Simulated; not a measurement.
Crystal: YbP.

```xyz
2
Lattice="0.0000 2.7757 2.7757 2.7757 0.0000 2.7757 2.7757 2.7757 0.0000" Properties=species:S:1:pos:R:3 pbc="T T T"
Yb    2.7757    2.7757    2.7757
P     0.0000    0.0000    0.0000
```

* Program: an electronic-structure code
* Task: relaxation of cell and atoms
* Functional: HSE06
* Potentials or basis: built-in PAW
* Cutoff: 420 eV (not typed: the program's choice for these potentials)
* k mesh: 4 × 4 × 4
* Occupations: fermi-dirac, width 0.05 eV
* Spin: collinear spin, ferromagnetic start
* Starting moments: [1.0, 0.0] μB

At the start: volume 21.39 Å³/atom.

Problem. Where does the relaxation end?

Solution. It ends after 7 steps and the volume is 23.07 Å³/atom (+7.9 %); space group Fm-3m (No. 225, to 0.05 Å); moment 0.15 μB per cell.

Step by step:
```csv
step,energy change (eV),largest force (eV/Å),volume (Å³)
1,0.0000,0.0000,42.77
2,-0.0324,0.0000,48.36
3,-0.0517,0.0000,46.38
4,-0.0521,0.0000,46.10
5,-0.0532,0.0000,46.10
6,-0.0532,0.0000,46.14
7,-0.0532,0.0000,46.14
```

Final structure:
```cif
data_structure
_symmetry_space_group_name_H-M 'P 1'
_symmetry_Int_Tables_number 1
_cell_length_a 4.0258
_cell_length_b 4.0258
_cell_length_c 4.0258
_cell_angle_alpha 60.000
_cell_angle_beta 60.000
_cell_angle_gamma 60.000
_cell_volume 46.14
loop_
_atom_site_label
_atom_site_type_symbol
_atom_site_fract_x
_atom_site_fract_y
_atom_site_fract_z
_atom_site_occupancy
Yb1 Yb 0.50000 0.50000 0.50000 1
P1 P 0.00000 0.00000 0.00000 1
```

Caveat: the k mesh is coarse (spacing up to 0.49 Å⁻¹), so the values aren't converged, least of all with exact exchange; the magnetic or orbital state may not be the lowest; the plane-wave basis is chosen anew once the cell has moved, so the energies of steps on either side of that aren't comparable; the PAW data sets come from PBE, with cores solved anew for the run's functional, which leaves a small shift of forces and pressure.

The HSE06 cell relaxation behind this (2 atoms in its input) needed 2.2 min of wall time on 2 threads of Arm Neoverse V1, with a peak memory of 0.71 GiB. Launch command: `dft run input.yaml --threads 2 --pin off --max-ram 5632MiB --backend cpu --events-out ev --progress --plain --runs-dir out`. The host was shared, so the time is rough. The program was a development build.
